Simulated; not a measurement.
Level of theory: DFT PBE+D3(BJ), scalar-relativistic, plane waves, PAW. All cells share a 420 eV cutoff and Γ-centred k meshes spaced at most about 0.3 Å⁻¹ (2π included). No spin polarisation.

All energies are static (0 K, no zero-point motion).

Compare these two cells of PbI2, each relaxed at this level.

A.

```
CELL_PARAMETERS angstrom
2.27816 1.31530 14.01081
-2.27816 1.31530 14.01081
0.00000 -2.63059 14.01081
ATOMIC_POSITIONS crystal
Pb 0.00000 0.00000 0.00000
Pb 0.50000 0.50000 0.50000
I 0.12168 0.12168 0.12168
I 0.87832 0.87832 0.87832
I 0.28833 0.28833 0.28833
I 0.71167 0.71167 0.71167
```

B.

```
CELL_PARAMETERS angstrom
2.27797 1.31519 21.00118
-2.27797 1.31519 21.00118
0.00000 -2.63037 21.00118
ATOMIC_POSITIONS crystal
Pb 0.44459 0.44459 0.44459
Pb 0.00000 0.00000 0.00000
Pb 0.55541 0.55541 0.55541
I 0.36337 0.36337 0.36337
I 0.63663 0.63663 0.63663
I 0.14129 0.14129 0.14129
I 0.85871 0.85871 0.85871
I 0.25211 0.25211 0.25211
I 0.74789 0.74789 0.74789
```

Problem. Which form is favoured at zero pressure, and by what margin per atom?

Solution. They are level within the accuracy (under 1 meV/atom apart). A has space group R-3m (No. 166), 42.0 Å³/atom and a gap of 2.20 eV on its mesh; B has space group R-3m (No. 166), 41.9 Å³/atom and a gap of 2.20 eV. In A, Pb on its first site is surrounded by 6 I at 3.24 Å; Pb on its second site is surrounded by 6 I at 3.24 Å; around I on its first site lie 3 Pb at 3.24 Å; 1 more site not described. In B, around Pb on a site of symmetry 3m lie 6 I at 3.24 Å; around Pb on a site of symmetry -3m lie 6 I at 3.24 Å; I on its first site has 3 Pb at 3.24 Å; 2 more sites not described. Origin: A, reached from a cell as deposited in COD; B, reached from a Materials Project cell.

These runs have no spin–orbit coupling, which can matter for I and Pb. Kohn–Sham gaps at this level usually fall short of measured ones. The missing spin–orbit coupling can work the other way here.
